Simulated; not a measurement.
# ScCuO₂: relaxation

The command:

```bash
dft run input.yaml --threads 2 --pin off --max-ram 2560MiB --backend cpu --events-out ev --progress --plain --runs-dir out
```

input.yaml:

```yaml
crystal:
  lattice:
    - [1.58843072, 0.91707607, 5.62788093]
    - [-1.58843072, 0.91707607, 5.62788093]
    - [0.0, -3.66832403, 11.25576187]
  atoms:
    - { symbol: Sc, position: [0.5, 0.5, 0.25] }
    - { symbol: Sc, position: [0.5, 0.5, 0.75] }
    - { symbol: O, position: [0.1052, 0.1052, 0.0526] }
    - { symbol: O, position: [0.1052, 0.1052, 0.5526] }
    - { symbol: O, position: [0.8948, 0.8948, 0.4474] }
    - { symbol: O, position: [0.8948, 0.8948, 0.9474] }
    - { symbol: Cu, position: [0.0, 0.0, 0.0] }
    - { symbol: Cu, position: [0.0, 0.0, 0.5] }
  symmetry: { tolerance: 0.0003 }
kpoints:
  mp_grid: { grid: [8, 8, 4], shift: [0, 0, 0] }
magnetization:
  spin_polarized: false
scf:
  occupations: { method: fermi_dirac }
  lower_state_search: "off"
hamiltonian:
  pseudopotentials: { kind: paw }
  xc: pbe
  hubbard:
    projectors: all-electron-ortho-atomic
    sites: [{ species: Cu, l: d, u_eff: 6.13 }]
basis:
  ecutwfc: 420
  fft_grid_basis: typed
relax:
  max_steps: 60
  cell: { p_target: 0.0 }
output:
  forces: true
  stress: true
  eigenvalues: true
  bader: true
  populations: true
  elf: true
  write_potential: true
  volumetric_format: npy
  dos:
    e_range: [-12, 8]
    de: 0.05
    projected: { site_lists: { Cu: [Cu], O: [O], Sc: [Sc] } }
  write_density: true
checkpoint:
  read: saved_state
```

Origin of the cell: a database entry, scaled a little.

The smearing width isn't typed, so it takes its default of 0.1 eV.

The saved state is a converged single point of the same cell.

Steps («new basis» is an SCF on plane waves selected anew at the same cell):

| step | ΔF (meV/atom) | max force component (eV/Å) | P (GPa) | volume (Å³) | SCF iterations | step was |
| --- | --- | --- | --- | --- | --- | --- |
| 1 | 0.0 | 1.514 | 10.73 | 98.38 | 8 | accepted |
| 2 | -28.2 | 0.797 | 3.84 | 102.91 | 8 | accepted |
| 3 | -41.3 | 0.296 | 0.32 | 104.69 | 7 | accepted |
| 4 | -42.5 | 0.136 | 0.54 | 104.47 | 6 | accepted |
| 5 | -42.6 | 0.000 | 0.03 | 104.76 | 5 | accepted |
| 6 | -46.1 | 0.002 | 0.45 | 104.76 | 9 | new basis |
| 7 | -46.0 | 0.001 | 0.02 | 105.10 | 5 | accepted |
| 8 | -46.2 | 0.001 | 0.03 | 105.10 | 7 | new basis |

Step 1, with forces in eV/Å:

```xyz
8
Lattice="1.588 0.917 5.628 -1.588 0.917 5.628 0.000 -3.668 11.256" Properties=species:S:1:pos:R:3:forces:R:3 pbc="T T T" step=1
Sc    0.000    0.000    8.442    0.000    0.000    0.000
Sc    0.000   -1.834   14.070    0.000    0.000    0.000
O     0.000    0.000    1.776    0.000    0.000    1.514
O     0.000   -1.834    7.404    0.000    0.000    1.514
O     0.000    0.000   15.107    0.000    0.000   -1.514
O     0.000   -1.834   20.735    0.000    0.000   -1.514
Cu    0.000    0.000    0.000    0.000    0.000    0.000
Cu    0.000   -1.834    5.628    0.000    0.000    0.000
```

Step 2, with forces in eV/Å:

```xyz
8
Lattice="1.623 0.937 5.637 -1.623 0.937 5.637 0.000 -3.749 11.274" Properties=species:S:1:pos:R:3:forces:R:3 pbc="T T T" step=2
Sc    0.000    0.000    8.456    0.000    0.000    0.000
Sc    0.000   -1.874   14.093    0.000    0.000    0.000
O     0.000    0.000    1.812    0.000    0.000    0.797
O     0.000   -1.874    7.449    0.000    0.000    0.797
O     0.000    0.000   15.100    0.000    0.000   -0.797
O     0.000   -1.874   20.737    0.000    0.000   -0.797
Cu    0.000    0.000    0.000    0.000    0.000    0.000
Cu    0.000   -1.874    5.637    0.000    0.000    0.000
```

Step 3, with forces in eV/Å:

```xyz
8
Lattice="1.620 0.935 5.758 -1.620 0.935 5.758 0.000 -3.741 11.516" Properties=species:S:1:pos:R:3:forces:R:3 pbc="T T T" step=3
Sc    0.000    0.000    8.637    0.000    0.000    0.000
Sc    0.000   -1.871   14.394    0.000    0.000    0.000
O     0.000    0.000    1.856    0.000    0.000    0.296
O     0.000   -1.871    7.614    0.000    0.000    0.296
O     0.000    0.000   15.417    0.000    0.000   -0.296
O     0.000   -1.871   21.175    0.000    0.000   -0.296
Cu    0.000    0.000    0.000    0.000    0.000    0.000
Cu    0.000   -1.871    5.758    0.000    0.000    0.000
```

Step 4, with forces in eV/Å:

```xyz
8
Lattice="1.614 0.932 5.786 -1.614 0.932 5.786 0.000 -3.728 11.572" Properties=species:S:1:pos:R:3:forces:R:3 pbc="T T T" step=4
Sc    0.000    0.000    8.679    0.000    0.000    0.000
Sc    0.000   -1.864   14.466    0.000    0.000    0.000
O     0.000    0.000    1.879    0.000    0.000   -0.136
O     0.000   -1.864    7.665    0.000    0.000   -0.136
O     0.000    0.000   15.480    0.000    0.000    0.136
O     0.000   -1.864   21.266    0.000    0.000    0.136
Cu    0.000    0.000    0.000    0.000    0.000    0.000
Cu    0.000   -1.864    5.786    0.000    0.000    0.000
```

Step 6, with forces in eV/Å:

```xyz
8
Lattice="1.615 0.933 5.794 -1.615 0.933 5.794 0.000 -3.731 11.588" Properties=species:S:1:pos:R:3:forces:R:3 pbc="T T T" step=6
Sc    0.000    0.000    8.691    0.000    0.000    0.000
Sc    0.000   -1.865   14.485    0.000    0.000    0.000
O     0.000    0.000    1.876    0.000    0.000    0.002
O     0.000   -1.865    7.670    0.000    0.000    0.002
O     0.000    0.000   15.506    0.000    0.000   -0.002
O     0.000   -1.865   21.300    0.000    0.000   -0.002
Cu    0.000    0.000    0.000    0.000    0.000    0.000
Cu    0.000   -1.865    5.794    0.000    0.000    0.000
```

Step 8, with forces in eV/Å:

```xyz
8
Lattice="1.617 0.934 5.799 -1.617 0.934 5.799 0.000 -3.735 11.598" Properties=species:S:1:pos:R:3:forces:R:3 pbc="T T T" step=8
Sc    0.000    0.000    8.698    0.000    0.000    0.000
Sc    0.000   -1.868   14.497    0.000    0.000    0.000
O     0.000    0.000    1.878    0.000    0.000    0.001
O     0.000   -1.868    7.676    0.000    0.000    0.001
O     0.000    0.000   15.519    0.000    0.000   -0.001
O     0.000   -1.868   21.317    0.000    0.000   -0.001
Cu    0.000    0.000    0.000    0.000    0.000    0.000
Cu    0.000   -1.868    5.799    0.000    0.000    0.000
```

* Free energy lowered by: 46.2 meV/atom
* Volume change: 6.83 %
* Final pressure: 0.03 GPa
* Relaxation steps listed: 8

Caveats: the relaxation held the start's symmetry, so the end may be a saddle point.

It ran for 5.3 min on 2 threads of Arm Neoverse N1, with other jobs on the host, peak memory 1.1 GiB, from a saved density.
